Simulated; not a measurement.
The system is Mn3Si.

```
Mn Si
1.0
     0.00000    2.86100    2.86100
     2.86100    0.00000    2.86100
     2.86100    2.86100    0.00000
Mn Si
3 1
Direct
  0.75000 0.75000 0.75000
  0.25000 0.25000 0.25000
  0.50000 0.50000 0.50000
  0.00000 0.00000 0.00000
```

Base run:

* Program: an electronic-structure code
* Functional: LDA
* Potentials or basis: built-in PAW
* Cutoff: 420 eV (not typed: the program's choice for these potentials)
* k mesh: 8 × 8 × 8
* Occupations: fermi-dirac, width 0.05 eV
* Spin: collinear spin, ferromagnetic start
* Starting moments: [4.0, 4.0, 4.0, 0.0] μB

Its results: band gap on the k mesh none (metal or under the smearing width); pressure -23.3 GPa; net moment 1.04 μB per cell; site moments Mn -0.71, +2.38; Si +0.03 μB.

Task: The run is repeated on the same cell with these changes: functional from LDA to revPBE. What comes out?

Result: Band gap on the k mesh none (metal or under the smearing width); pressure -4.5 GPa; net moment 1.00 μB per cell; site moments Mn -0.86, +2.64; Si +0.04 μB.

revPBE binds less tightly than LDA, so the same cell stands under more pressure.

Caveats: the PAW data sets come from PBE, with cores solved anew for the run's functional, which leaves a small shift of forces and pressure; the starting moments weren't kept; so large a pressure means that the cell lies far from this level's equilibrium, or that cutoff or potentials fall short (some runs).

Wall time of the runs with 4 atoms in the input: LDA band structure, 6.8 s; revPBE band structure, 7.3 s. They ran on 2 threads of Intel Xeon 6975P-C (Granite Rapids). Launch command: `dft run input.yaml --threads 2 --pin off --max-ram 5632MiB --backend cpu --events-out ev --progress --plain --runs-dir out`. The times give a sense of scale, and aren't a controlled comparison. The hosts were shared, so the times are rough. The program was a development build.
